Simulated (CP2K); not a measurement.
A run of CP2K 2026.2:

The input al2o3_charges.inp:

```
&GLOBAL
  PROJECT al2o3_charges
  RUN_TYPE ENERGY_FORCE
  PRINT_LEVEL LOW
&END GLOBAL
&FORCE_EVAL
  METHOD QS
  STRESS_TENSOR ANALYTICAL
  &DFT
    BASIS_SET_FILE_NAME BASIS_MOLOPT_UZH
    POTENTIAL_FILE_NAME POTENTIAL_UZH
    &MGRID
      CUTOFF 850
      REL_CUTOFF 60
      NGRIDS 4
    &END MGRID
    &QS
      METHOD GPW
      EPS_DEFAULT 1.0E-9
    &END QS
    &KPOINTS
      SCHEME MONKHORST-PACK 7 4 3
      GAMMA_CENTERED T
      SYMMETRY T
      SYMMETRY_BACKEND SPGLIB
    &END KPOINTS
    &SCF
      SCF_GUESS ATOMIC
      EPS_SCF 1.0E-6
      MAX_SCF 100
      ADDED_MOS 26
      CHOLESKY OFF
      EPS_EIGVAL 1.0E-7
      &DIAGONALIZATION ON
        ALGORITHM STANDARD
      &END DIAGONALIZATION
      &MIXING ON
        METHOD BROYDEN_MIXING
        ALPHA 0.4
        BETA 1.5
        NBUFFER 8
      &END MIXING
      &SMEAR ON
        METHOD FERMI_DIRAC
        ELECTRONIC_TEMPERATURE 580.23
      &END SMEAR
    &END SCF
    &XC
      &XC_FUNCTIONAL
        &GGA_X_LV_RPW86
        &END GGA_X_LV_RPW86
        &LDA_C_PW
        &END LDA_C_PW
      &END XC_FUNCTIONAL
      &VDW_POTENTIAL
        POTENTIAL_TYPE NON_LOCAL
        &NON_LOCAL
          TYPE DRSLL
          KERNEL_FILE_NAME vdW_kernel_table.dat
          CUTOFF 300
        &END NON_LOCAL
      &END VDW_POTENTIAL
    &END XC
    &PRINT
      &KPOINTS ON
      &END KPOINTS
      &MULLIKEN ON
      &END MULLIKEN
      &MO ON
        ENERGIES T
        OCCUPATION_NUMBERS T
        &EACH
          QS_SCF 0
        &END EACH
        ADD_LAST NUMERIC
      &END MO
      &LOWDIN ON
      &END LOWDIN
      &HIRSHFELD ON
        SHAPE_FUNCTION GAUSSIAN
      &END HIRSHFELD
      &VORONOI ON
        VORONOI_RADII COVALENT
      &END VORONOI
      &E_DENSITY_CUBE ON
        STRIDE 2
      &END E_DENSITY_CUBE
      &V_HARTREE_CUBE ON
        STRIDE 2
      &END V_HARTREE_CUBE
      &ELF_CUBE ON
        STRIDE 2
      &END ELF_CUBE
    &END PRINT
  &END DFT
  &SUBSYS
    &CELL
      A 2.8843249500 0.0000000000 0.0000000000
      B 0.0000000000 4.9957973600 0.0000000000
      C 0.0000000000 0.0000000000 9.3367544600
      PERIODIC XYZ
    &END CELL
    &COORD
      Al  0.1138163567 0.3679244391 1.9547902511
      Al  1.4295162099 2.4570181701 1.3388472670
      Al  2.8716786849 4.9549168501 7.8747186148
      Al  1.4295162099 2.4570181701 7.8747186148
      O   2.8716786849 1.6243853101 2.0141242053
      O   1.4295162099 4.1222839901 2.0141242053
      O   1.4295162388 0.7917524001 9.2751601709
      O   2.8716787138 3.2896510801 9.2751601709
      O   2.8716786849 1.6243853101 7.1994416766
      O   1.4295162099 4.1222839901 7.1994416766
    &END COORD
    &KIND Al
      BASIS_SET DZVP-MOLOPT-PBE-GTH-q3
      POTENTIAL GTH-PBE-q3
    &END KIND
    &KIND O
      BASIS_SET DZVP-MOLOPT-PBE-GTH-q6
      POTENTIAL GTH-PBE-q6
    &END KIND
    &PRINT
      &ATOMIC_COORDINATES ON
      &END ATOMIC_COORDINATES
      &CELL ON
      &END CELL
    &END PRINT
  &END SUBSYS
  &PRINT
    &FORCES ON
    &END FORCES
    &STRESS_TENSOR ON
    &END STRESS_TENSOR
  &END PRINT
&END FORCE_EVAL
```

Potentials or basis: POTENTIAL_UZH Al GTH-PBE-q3, O GTH-PBE-q6; DZVP-MOLOPT-PBE-GTH basis.

Run with:

```console
$ OMP_NUM_THREADS=1 cp2k.psmp -i al2o3_charges.inp -o al2o3_charges.out
```

Hardware: 1 thread of Arm Neoverse V2 (shared host).

Task: How long does it take, and how much memory?

Result: Run time: 95 s on 1 thread of Arm Neoverse V2 (shared host), peak memory 0.99 GiB. Counts: scf iterations 25, k points 43, basis 130, bands 50, force evaluations 1.
